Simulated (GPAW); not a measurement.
# Mo (Im-3m) in GPAW: notebook

One crystal, Mo, is run at these levels: PBE+D4, PBEsol+D3(BJ), PBEsol+D4, RPBE+D3(BJ); tasks: relaxation of cell and atoms.

Program: GPAW 26.7.0. These are calculated values, not measurements. Logs are shortened: lines on timing, memory, paths and dates and some standing lists are left out, and cuts for length are marked. The log counts tension as positive stress, the text compression.

## (1) The crystal as given

Symmetry: Im-3m, No. 229, cubic system. The conventional cell has a = 3.168 Å, b = 3.168 Å, c = 3.168 Å, α = 90.00°, β = 90.00°, γ = 90.00°. Around Mo (site symmetry m-3m) lie 8 Mo at 2.74 Å.

## (2) Relaxation of cell and atoms, PBE+D4, target pressure 1 GPa, at which the enthalpy is minimised

The input, run.py:

```python
from ase.calculators.mixing import SumCalculator
from ase.filters import FrechetCellFilter
from ase.io import read, write
from ase.optimize import BFGS
from ase.units import GPa
from dftd4.ase import DFTD4
from gpaw import GPAW, PW

atoms = read('POSCAR')

calc = GPAW(mode=PW(600),
            xc='PBE',
            kpts={'size': (12, 12, 12), 'gamma': True},
            occupations={'name': 'fermi-dirac', 'width': 0.05},
            nbands=16,
            convergence={'density': 1e-05, 'forces': 0.0001},
            maxiter=150,
            txt='gpaw.txt')
atoms.calc = SumCalculator([calc, DFTD4(method='pbe')])
opt = BFGS(FrechetCellFilter(atoms, scalar_pressure=1 * GPa), trajectory='relax.traj', logfile='-')
done = opt.run(fmax=0.05, steps=60)
calc.write('gs.gpw')
write('result.traj', atoms)
print('Converged:', done)
print('Cell:', atoms.cell.cellpar().round(4))
print('Volume:', round(atoms.get_volume(), 4))
print(atoms.get_scaled_positions().round(5))
```

The input, POSCAR:

```
Mo
1.0
   -1.5838089719      1.5838089719      1.5838089719
    1.5838089719     -1.5838089719      1.5838089719
    1.5838089719      1.5838089719     -1.5838089719
Mo
1
Direct
    0.0000000000      0.0000000000      0.0000000000
```

Potentials or basis: GPAW PAW data sets (gpaw-data 1.2.1), pw.

On the command line:

```console
OMP_NUM_THREADS=1 python run.py
```

gpaw.txt:

```text
__  _  _
 | _ |_)|_||  |
 |__||  | ||/\| - 26.7.0

Input parameters:
  mode=PW(ecut=600.0),
  convergence={'density': 1e-05, 'forces': 0.0001},
  kpts=MonkhorstPack(size=(12, 12, 12), gamma=True),
  maxiter=150,
  nbands=16,
  occupations=Occupations(name='fermi-dirac', width=0.05),
  xc=XC(name='PBE')

Diagonalizing LCAO Hamiltonian
Converting LCAO to pw mode

       Mo

Atoms  # Å, Bohr magnetons
|   | symbol |        x |        y |        z |    initial magnetic moments |
|---|--------|----------|----------|----------|-----------------------------|
| 0 |     Mo | 0.000000 | 0.000000 | 0.000000 | ( 0.0000,  0.0000,  0.0000) |

Unit cell  # Å
| periodic |         x |         y |         z |  lengths |     angles |
|----------|-----------|-----------|-----------|----------|------------|
|      yes | -1.583809 |  1.583809 |  1.583809 | 2.743238 | 109.471221 |
|      yes |  1.583809 | -1.583809 |  1.583809 | 2.743238 | 109.471221 |
|      yes |  1.583809 |  1.583809 | -1.583809 | 2.743238 | 109.471221 |

Number of symmetries: 48
Symmetry operations  # r_c * U_cc + t_c -> r_c
|    | kind |            matrix            |
|----|------|------------------------------|
|  0 |  σ   |  1, 1, 1,  0, 0,-1,  0,-1, 0 |
|  1 |  C4  |  1, 1, 1,  0, 0,-1, -1, 0, 0 |
|  2 |  C2  |  1, 1, 1,  0,-1, 0,  0, 0,-1 |
|  3 |  S6  |  1, 1, 1,  0,-1, 0, -1, 0, 0 |
|  4 |  S6  |  1, 1, 1, -1, 0, 0,  0, 0,-1 |
|  5 |  C4  |  1, 1, 1, -1, 0, 0,  0,-1, 0 |
|  6 |  E   |  1, 0, 0,  0, 1, 0,  0, 0, 1 |
|  7 |  σ   |  1, 0, 0,  0, 1, 0, -1,-1,-1 |
|  8 |  σ   |  1, 0, 0,  0, 0, 1,  0, 1, 0 |
[... 149 lines left out ...]
SCF iterations
|iter     | |      energy | eigst |  dens |force |
|---------|-|-------------|-------|-------|------|
|iter:   1| |  -12.167488 | +0.30 |       |      |
|iter:   2| |  -12.003480 | -2.23 | -0.99 |      |
|iter:   3| |  -11.277339 | -1.45 | -1.03 |      |
|iter:   4| |  -11.275396 | -2.95 | -1.84 |      |
|iter:   5| |  -11.276356c| -4.03 | -2.16 |      |
|iter:   6| |  -11.276360c| -6.13 | -3.55 |      |
|iter:   7| |  -11.276362c| -6.85 | -3.93 |      |
|iter:   8| |  -11.276361c| -8.47c| -5.26c|      |
|iter:   9| |  -11.276361c| -9.32c| -5.72c|-24.49c|

Converged in 9 steps
Energy contributions relative to reference atoms: (reference = -110134.072632)

Energy contributions:
  Kinetic:         -13.605824
  Coulomb:           7.824890
  Zero:             -0.255417
  External:          0.000000
  Xc:               -5.238733
  Entropy:          -0.002557
  Spinorbit:         0.000000
  ----------------------------
  Free energy:     -11.277640
  Extrapolated:    -11.276361
[... 11 lines left out ...]
|          4 |         6.132 |     2.000 |
|          5 |        11.937 |     2.000 |
[... 8 lines left out ...]
|         14 |        39.163 |     0.000 |
|         15 |        42.849 |     0.000 |

No gap
No difference between direct/indirect transitions

Stress tensor  # eV/Ang^3
|        x |        y |        z |
|----------|----------|----------|
| 0.013867 | 0.000000 | 0.000000 |
| 0.000000 | 0.013867 | 0.000000 |
| 0.000000 | 0.000000 | 0.013867 |

Forces  # eV/Ang
|        x |        y |       z |
|----------|----------|---------|
| -0.00000 | -0.00000 | 0.00000 |  # Mo   0

Interpolating wave functions to new cell

       Mo

Atoms  # Å, Bohr magnetons
|   | symbol |        x |         y |         z |    initial magnetic moments |
|---|--------|----------|-----------|-----------|-----------------------------|
| 0 |     Mo | 0.000000 | -0.000000 | -0.000000 | ( 0.0000,  0.0000,  0.0000) |

Unit cell  # Å
| periodic |         x |         y |         z |  lengths |     angles |
|----------|-----------|-----------|-----------|----------|------------|
|      yes | -1.563827 |  1.563827 |  1.563827 | 2.708628 | 109.471221 |
|      yes |  1.563827 | -1.563827 |  1.563827 | 2.708628 | 109.471221 |
|      yes |  1.563827 |  1.563827 | -1.563827 | 2.708628 | 109.471221 |

Number of symmetries: 48
Symmetry operations  # r_c * U_cc + t_c -> r_c
|    | kind |            matrix            |
|----|------|------------------------------|
|  0 |  σ   |  1, 1, 1,  0, 0,-1,  0,-1, 0 |
|  1 |  C4  |  1, 1, 1,  0, 0,-1, -1, 0, 0 |
|  2 |  C2  |  1, 1, 1,  0,-1, 0,  0, 0,-1 |
|  3 |  S6  |  1, 1, 1,  0,-1, 0, -1, 0, 0 |
|  4 |  S6  |  1, 1, 1, -1, 0, 0,  0, 0,-1 |
|  5 |  C4  |  1, 1, 1, -1, 0, 0,  0,-1, 0 |
|  6 |  E   |  1, 0, 0,  0, 1, 0,  0, 0, 1 |
|  7 |  σ   |  1, 0, 0,  0, 1, 0, -1,-1,-1 |
|  8 |  σ   |  1, 0, 0,  0, 0, 1,  0, 1, 0 |
[... 149 lines left out ...]
SCF iterations
|iter     | |      energy | eigst |  dens |force |
|---------|-|-------------|-------|-------|------|
|iter:   1| |  -11.314611 | -0.89 |       |      |
|iter:   2| |  -11.303722 | -3.55 | -1.67 |      |
|iter:   3| |  -11.262449 | -2.86 | -1.71 |      |
|iter:   4| |  -11.264714 | -4.49 | -2.69 |      |
|iter:   5| |  -11.265869c| -4.94 | -2.85 |      |
|iter:   6| |  -11.265871c| -7.07 | -4.06 |      |
|iter:   7| |  -11.265871c| -8.16c| -4.39 |      |
|iter:   8| |  -11.265871c| -9.60c| -5.71c|      |
|iter:   9| |  -11.265871c|-10.05c| -6.10c|-25.19c|

Converged in 9 steps
Energy contributions relative to reference atoms: (reference = -110134.072632)

Energy contributions:
  Kinetic:         -10.102697
  Coulomb:           5.034888
  Zero:             -0.265022
  External:          0.000000
  Xc:               -5.931884
  Entropy:          -0.002313
  Spinorbit:         0.000000
  ----------------------------
  Free energy:     -11.267027
  Extrapolated:    -11.265871
[... 11 lines left out ...]
|          4 |         6.658 |     2.000 |
|          5 |        12.511 |     2.000 |
[... 8 lines left out ...]
|         14 |        40.376 |     0.000 |
|         15 |        44.361 |     0.000 |

No gap
No difference between direct/indirect transitions

Stress tensor  # eV/Ang^3
|         x |         y |         z |
|-----------|-----------|-----------|
| -0.050729 | -0.000000 | -0.000000 |
| -0.000000 | -0.050729 |  0.000000 |
| -0.000000 |  0.000000 | -0.050729 |

Forces  # eV/Ang
|       x |        y |       z |
|---------|----------|---------|
| 0.00000 | -0.00000 | 0.00000 |  # Mo   0

Interpolating wave functions to new cell

       Mo

Atoms  # Å, Bohr magnetons
|   | symbol |        x |        y |         z |    initial magnetic moments |
|---|--------|----------|----------|-----------|-----------------------------|
| 0 |     Mo | 0.000000 | 0.000000 | -0.000000 | ( 0.0000,  0.0000,  0.0000) |

Unit cell  # Å
| periodic |         x |         y |         z |  lengths |     angles |
|----------|-----------|-----------|-----------|----------|------------|
|      yes | -1.565690 |  1.565690 |  1.565690 | 2.711855 | 109.471221 |
|      yes |  1.565690 | -1.565690 |  1.565690 | 2.711855 | 109.471221 |
|      yes |  1.565690 |  1.565690 | -1.565690 | 2.711855 | 109.471221 |

Number of symmetries: 48
Symmetry operations  # r_c * U_cc + t_c -> r_c
|    | kind |            matrix            |
|----|------|------------------------------|
|  0 |  σ   |  1, 1, 1,  0, 0,-1,  0,-1, 0 |
|  1 |  C4  |  1, 1, 1,  0, 0,-1, -1, 0, 0 |
|  2 |  C2  |  1, 1, 1,  0,-1, 0,  0, 0,-1 |
|  3 |  S6  |  1, 1, 1,  0,-1, 0, -1, 0, 0 |
|  4 |  S6  |  1, 1, 1, -1, 0, 0,  0, 0,-1 |
|  5 |  C4  |  1, 1, 1, -1, 0, 0,  0,-1, 0 |
|  6 |  E   |  1, 0, 0,  0, 1, 0,  0, 0, 1 |
|  7 |  σ   |  1, 0, 0,  0, 1, 0, -1,-1,-1 |
|  8 |  σ   |  1, 0, 0,  0, 0, 1,  0, 1, 0 |
[... 149 lines left out ...]
SCF iterations
|iter     | |      energy | eigst |  dens |force |
|---------|-|-------------|-------|-------|------|
|iter:   1| |  -11.268901 | -2.81 |       |      |
|iter:   2| |  -11.268806 | -5.52 | -2.69 |      |
|iter:   3| |  -11.268449c| -4.95 | -2.74 |      |
|iter:   4| |  -11.268468c| -6.54 | -3.72 |      |
|iter:   5| |  -11.268478c| -7.02 | -3.88 |      |
|iter:   6| |  -11.268478c| -8.17c| -5.03c|      |
|iter:   7| |  -11.268478c| -8.55c| -5.40c|-24.33c|

Converged in 7 steps
Energy contributions relative to reference atoms: (reference = -110134.072632)

Energy contributions:
  Kinetic:         -10.445145
  Coulomb:           5.307006
  Zero:             -0.263959
  External:          0.000000
  Xc:               -5.865210
  Entropy:          -0.002340
  Spinorbit:         0.000000
  ----------------------------
  Free energy:     -11.269648
  Extrapolated:    -11.268478
[... 11 lines left out ...]
|          4 |         6.607 |     2.000 |
|          5 |        12.456 |     2.000 |
[... 8 lines left out ...]
|         14 |        40.261 |     0.000 |
|         15 |        44.218 |     0.000 |

No gap
No difference between direct/indirect transitions

Stress tensor  # eV/Ang^3
|         x |         y |         z |
|-----------|-----------|-----------|
| -0.044220 | -0.000000 |  0.000000 |
| -0.000000 | -0.044220 | -0.000000 |
|  0.000000 | -0.000000 | -0.044220 |

Forces  # eV/Ang
|       x |        y |        z |
|---------|----------|----------|
| 0.00000 | -0.00000 | -0.00000 |  # Mo   0

# Writing to gs.gpw (mode='')
```

Run time: 22 s. Hardware: 1 thread of Intel Xeon Platinum 8488C (Sapphire Rapids), shared host; peak memory 0.18 GiB.

Results:

```yaml
Free_energy: -11.8892 eV
Relaxed_volume: 15.35 Å³/atom
Relaxed_cell: a = 2.712 Å, b = 2.712 Å, c = 2.712 Å, α = 109.47°, β = 109.47°, γ = 109.47°
Space_group_after_relaxing_to_0.05_Å: Im-3m (No. 229)
Energy_change_on_relaxing_the_enthalpy_is_what_falls: -12.0 meV/atom
Ionic_steps: 3
Pressure_after_relaxing: 1.0 GPa
Band_gap_on_the_k_mesh: none (metal or under the smearing width)
Dispersion_energy_per_atom: -0.620 eV
```

Step by step:
```
step  energy change (eV)  largest force (eV/Å)  pressure (GPa)  volume (Å³)
   1              0.0000                0.0000           -7.96        15.89
   2             -0.0115                0.0000            1.96        15.30
   3             -0.0120                0.0000            0.96        15.35
```

Final structure:
```
CELL_PARAMETERS angstrom
-1.56569 1.56569 1.56569
1.56569 -1.56569 1.56569
1.56569 1.56569 -1.56569
ATOMIC_POSITIONS crystal
Mo 0.00000 0.00000 0.00000
```

Caveat: the real-space grid changes only in steps as the cell moves; pairwise dispersion overbinds metals, which lowers pressure and volume.

## (3) Relaxation of cell and atoms, PBEsol+D3(BJ)

The input, run.py:

```python
from ase.calculators.mixing import SumCalculator
from ase.filters import FrechetCellFilter
from ase.io import read, write
from ase.optimize import LBFGS
from dftd3.ase import DFTD3
from gpaw import GPAW, PW, setup_paths

setup_paths.insert(0, '.')

atoms = read('Mo.xyz')

calc = GPAW(mode=PW(600),
            xc='PBEsol',
            kpts={'size': (12, 12, 12), 'gamma': True},
            occupations={'name': 'fermi-dirac', 'width': 0.05},
            nbands=16,
            convergence={'density': 1e-05, 'forces': 0.0001},
            maxiter=150,
            txt='gpaw.txt')
atoms.calc = SumCalculator([calc, DFTD3(method='pbesol', damping='d3bj')])
opt = LBFGS(FrechetCellFilter(atoms), trajectory='relax.traj', logfile='-')
done = opt.run(fmax=0.02, steps=100)
calc.write('gs.gpw')
write('result.traj', atoms)
print('Converged:', done)
print('Cell:', atoms.cell.cellpar().round(4))
print('Volume:', round(atoms.get_volume(), 4))
print(atoms.get_scaled_positions().round(5))
```

The input, Mo.xyz:

```xyz
1
Lattice="-1.5838089719 1.5838089719 1.5838089719 1.5838089719 -1.5838089719 1.5838089719 1.5838089719 1.5838089719 -1.5838089719" Properties=species:S:1:pos:R:3 pbc="T T T"
Mo     0.0000000000      0.0000000000      0.0000000000
```

Potentials or basis: PAW data sets generated in the run's folder for this functional, pw.

On the command line:

```console
gpaw-setup -f PBEsol Mo
OMP_NUM_THREADS=1 python run.py
```

Run time: 22 s. Hardware: 1 thread of Intel Xeon Platinum 8488C (Sapphire Rapids), shared host; peak memory 0.18 GiB.

It converged, with:

```
Free energy                            : -12.8430 eV
Relaxed volume                         : 14.89 Å³/atom
Relaxed cell                           : a = 2.684 Å, b = 2.684 Å, c = 2.684 Å, α = 109.47°, β = 109.47°, γ = 109.47°
Space group after relaxing (to 0.05 Å) : Im-3m (No. 229)
Energy gained by relaxing              : 56.3 meV/atom
Ionic steps                            : 3
Pressure after relaxing                : -0.2 GPa
Band gap on the k mesh                 : none (metal or under the smearing width)
Dispersion energy per atom             : -0.740 eV
```

The path:
| step | energy change (eV) | largest force (eV/Å) | pressure (GPa) | volume (Å³) |
| --- | --- | --- | --- | --- |
| 1 | 0.0000 | 0.0000 | -17.00 | 15.89 |
| 2 | -0.0556 | 0.0000 | 2.06 | 14.78 |
| 3 | -0.0563 | 0.0000 | -0.15 | 14.89 |

Final structure:
```xyz
1
Lattice="-1.5499 1.5499 1.5499 1.5499 -1.5499 1.5499 1.5499 1.5499 -1.5499" Properties=species:S:1:pos:R:3 pbc="T T T"
Mo    0.0000    0.0000    0.0000
```

Levels at points of the mesh, in eV from the Fermi level:
| k point | band 5 | band 6 | band 7 | band 8 | band 9 | band 10 |
| --- | --- | --- | --- | --- | --- | --- |
| (0.00, 0.00, 0.00) | -7.30 | -1.37 | -1.37 | -1.37 | 1.76 | 1.76 |
| (0.50, 0.50, 0.00) | -5.50 | -3.52 | 1.83 | 1.86 | 2.48 | 5.15 |
| (0.50, 0.50, 0.50) | -5.71 | -5.71 | 4.32 | 4.32 | 4.32 | 9.53 |

Caveat: the real-space grid changes only in steps as the cell moves; pairwise dispersion overbinds metals, which lowers pressure and volume.

(Continued in part 2 of 2.)
